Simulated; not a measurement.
The system is TiRh.

```xyz
2
Lattice="3.1152 0.0000 0.0000 0.0000 3.1152 0.0000 0.0000 0.0000 3.1152" Properties=species:S:1:pos:R:3 pbc="T T T"
Rh    0.0000    0.0000    0.0000
Ti    1.5576    1.5576    1.5576
```

The cell comes from a database or a generator and needn't be the stable form of this composition.

A run of the program on this cell left the log below. Logs are shortened: lines on timing, memory, paths and dates and some standing lists are left out, and cuts for length are marked.

```text
Warning: RAYON_NUM_THREADS=2 ignored (pool sized by the plan → 2); use --threads N
Engine: dft, aarch64-unknown-linux-gnu
Pseudopotentials: kind: paw
Pseudopotential: Rh, paw, valence charge 17, recommended cutoff 420 eV (normal), Rh.paw
Pseudopotential: Ti, paw, valence charge 12, recommended cutoff 420 eV (normal), Ti.paw
Functional definition: PBE
  parameter kappa = 0.804
  parameter beta = 0.06672455060314922
  exchange = pbe_x(kappa = kappa, mu = beta*pi^2/3)
  correlation = pbe_c(beta = beta)
Crystal: 2 atoms, lattice volume = 30.231 Å³
Basis set: ecut = 420 eV, 619 PW (Γ), exchange–correlation on 48×48×48 points (8 copies of the dense FFT grid, shifted against one another)
Bands: 19, of which v1, the nominal top of the filled ones, is band 15 counted from 1 (14 counted from 0)
Symmetry: 48 space group operations
Space group: Pm-3m (ITA 221), of the structure as read, at distance tolerance 3.1e-5 Å
k-points: 35 of 729
Non-local potential: Rh, projectors of the file, l = 0: 3, l = 1: 2, l = 2: 2, l = 3: 1
Non-local potential: Ti, projectors of the file, l = 0: 3, l = 1: 2, l = 2: 3, l = 3: 1
PAW form: soft (Blöchl's): semilocal exchange-correlation on the pseudo side does not see the compensation charge
PAW one-centre angular grid: Rh, 590 points (default); XC on 64 Gauss nodes
PAW one-centre angular grid: Ti, 590 points (default); XC on 64 Gauss nodes
Initial density: superposition of atomic densities (neutral atoms: chi_scale 0, normalization atom), corrected by the library's trained network
Initial wavefunctions: pseudopotential atomic-orbital guess
Functional: x = pbe(κ = 0.804, μ = 0.2195149727645171), c = pbe(β = 0.06672455060314922)
SCF iter   1: F=—  HF=-8903.985180 eV  |F-HF|=—  |Δ(HF+E_count)|=         —  Δρ=2.65e-3  dr2=7.24e-4  ethr=1.77e-3  ⟨swp⟩=5.0  Hψ=2698  notcnv=0
preconditioner: auto → none  [metal: Δε(μ)=0.002 eV  Ē_g=4.529 eV  σ=0.016 eV  W_gap=0.06  n_scr=6 (ndim 8)  ℏωp=24.4 eV  f_vac=0.000  D(μ)=13.61/eV (n_scr^D=388)  sad-step TF]
SCF iter   2: F=—  HF=-8903.985806 eV  |F-HF|=—  |Δ(HF+E_count)|=   6.26e-4  Δρ=1.50e-3  dr2=3.06e-4  ethr=2.50e-6  ⟨swp⟩=2.0  Hψ=1263  notcnv=0
SCF iter   3: F=—  HF=-8903.985802 eV  |F-HF|=—  |Δ(HF+E_count)|=   3.60e-6  Δρ=7.80e-5  dr2=5.57e-7  ethr=1.06e-6  ⟨swp⟩=1.7  Hψ=685  notcnv=0  defer=3
SCF iter   4: F=—  HF=-8903.985802 eV  |F-HF|=—  |Δ(HF+E_count)|=   5.57e-7  Δρ=2.71e-5  dr2=1.18e-7  ethr=1.92e-9  ⟨swp⟩=2.0  Hψ=1153  notcnv=0  defer=3
iter 5 did not close the SCF: its close was put off for the readings that it lacked (scf_convergence_deferred on its scf_iter line)
SCF iter   5: F=-8903.985802 eV  HF=-8903.985802 eV  |F-HF|=5.88e-8  |Δ(HF+E_count)|=   2.80e-8  Δρ=1.46e-5  dr2=6.79e-8  ethr=4.07e-10  ⟨swp⟩=2.0  Hψ=1090  notcnv=0  defer=3
SCF iter   6: F=-8903.985802 eV  HF=-8903.985802 eV  |F-HF|=2.22e-10  |Δ(HF+E_count)|=   1.29e-8  Δρ=1.41e-6  dr2=3.36e-10  ethr=2.34e-10  ⟨swp⟩=6.1  Hψ=3811  notcnv=0
SCF 1 converged in 6 iterations: F = -8903.985802 eV  dr2 = 3.36e-10
  greatest PAW one-centre occupation: 1.000 electrons in one spin orbital (limit 2), on the Rh atom at site 0 (counted from 0), in its partial waves of l = 0
SCF converged after 6 iterations
Free energy (F): -8903.985802 eV
Harris-Foulkes:  -8903.985802 eV  (|F-HF|=2.22e-10)
Internal energy: -8903.984064 eV  (E = F + TS)
E sigma→0 (E₀):  -8903.984933 eV
Entropy (-TS):   -0.001737 eV (-0.869 meV/atom)
Fermi energy:    18.369312 eV
--- Per-component energies (eV) ---
  E_band       = -265.601819
  E_kinetic    = 845.997789
  E_local      = -2493.357974  (includes V_loc(G=0)·N_el)
  E_nonlocal   = 361.738081
  E_hartree    = 931.489368
  E_xc         = -320.142242
  E_vxc        = -401.529345  (∫ρ·V_xc dr)
  E_paw        = -4634.100559  (= ΣΔE_a)
  E_vpaw       = -441.430541  (= ΣTr[D̂ρ^β])
  E_aug_tail   = 0.000990  (compensation charges beyond the density's cutoff)
  E_ewald      = -3595.609516
  E_smearing   = -0.001737  (= −TS)
  E_closure    = 0.000000  (closes the sum)
  Σ components = -8903.985802   (vs F -8903.985802, Δ=0.00e0)
--- Forces (eV/Å), atoms counted from 1 ---
  atom   1  Rh    -0.00000000     0.00000000     0.00000000
  atom   2  Ti     0.00000000     0.00000000     0.00000000
  max |Σ_I F_I| component: 5.75e-29 eV/Å
--- Stress (GPa, compression-positive) ---
       -0.861509       0.000000       0.000000
        0.000000      -0.861509       0.000000
        0.000000       0.000000      -0.861509
  P = ⅓ Tr σ = -0.8615 GPa (-8.615 kbar)
--- Band table (eV; the first three rows and the last of 35) ---
  k-point 0: bands = ["-60.5277", "-39.2437", "-28.3952", "-28.3952", "-28.3952", "-15.3880", "-15.3880", "-15.3880", "10.8671", "13.2133", "13.2133", "16.0098", "16.0098", "16.0098", "19.1064", "19.1064", "20.7463", "20.7463", "20.7463"]
  k-point 1: bands = ["-60.5271", "-39.2420", "-28.4041", "-28.3940", "-28.3940", "-15.4122", "-15.3874", "-15.3874", "11.1058", "13.3182", "13.3693", "15.9708", "15.9708", "16.0722", "18.9259", "19.1709", "20.3978", "20.3978", "20.6488"]
  k-point 2: bands = ["-60.5254", "-39.2377", "-28.4268", "-28.3912", "-28.3912", "-15.4730", "-15.3859", "-15.3859", "11.7761", "13.6149", "13.7838", "15.8778", "15.8778", "16.2420", "18.4397", "19.3094", "19.6834", "19.6834", "20.3909"]
  k-point 34: bands = ["-60.5122", "-39.1927", "-28.4602", "-28.4598", "-28.4598", "-15.5457", "-15.5457", "-15.5440", "14.2536", "14.3628", "14.3628", "16.3628", "16.3628", "16.4601", "17.7782", "17.7782", "20.6292", "20.6292", "25.5129"]
```

Q: Write the input and the command behind it.

A: Single point with PBE, no spin polarisation. The files as run (others can give the same):

input.yaml
```yaml
crystal:
  lattice:
    - [3.115202, 0.0, 0.0]
    - [0.0, 3.115202, 0.0]
    - [0.0, 0.0, 3.115202]
  atoms:
    - { symbol: Rh, position: [0.0, 0.0, 0.0] }
    - { symbol: Ti, position: [0.5, 0.5, 0.5] }
hamiltonian:
  xc: pbe
  pseudopotentials: { kind: paw }
kpoints:
  mp_grid: { grid: [9, 9, 9] }
scf:
  occupations: { method: gaussian, width: 0.016 }
output:
  forces: true
  stress: true
  eigenvalues: true
  write_density: true
  write_potential: true
  elf: true
  volumetric_format: npy
```

Potentials or basis: built-in PAW.
Command:
```bash
$ dft run input.yaml --threads 2 --pin off --max-ram 5632MiB --backend cpu --events-out ev --progress --plain --runs-dir out
```

Cost: the PBE single point behind this (2 atoms in its input) took 1.2 s of wall time on 2 threads of Arm Neoverse V1, with a peak memory of 0.3 GiB. The host was shared, and the program was a development build.
